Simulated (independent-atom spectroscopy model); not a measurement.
## YbAsPd: neutron scattering length density

Material: YbAsPd, density 10.074 g/cm³ (from a DFT-relaxed cell). Calculated from tabulated bound coherent scattering lengths (real part) and cross sections, with absorption scaled as 1/v; nuclear scattering only.

Wavelength 1.798 Å.

```
Scattering length density                                : 4.26 × 10⁻⁶ Å⁻²
Critical q                                               : 0.0146 Å⁻¹
Absorption coefficient                                   : 0.791 cm⁻¹
Incoherent coefficient                                   : 0.0711 cm⁻¹
N × coherent cross section (no crystal structure)        : 0.501 cm⁻¹
1/e length, absorption and incoherent                    : 11.6 mm
X-ray scattering length density at Cu Kα (rₑNΣf₁, Henke) : 68.0 × 10⁻⁶ Å⁻²
```
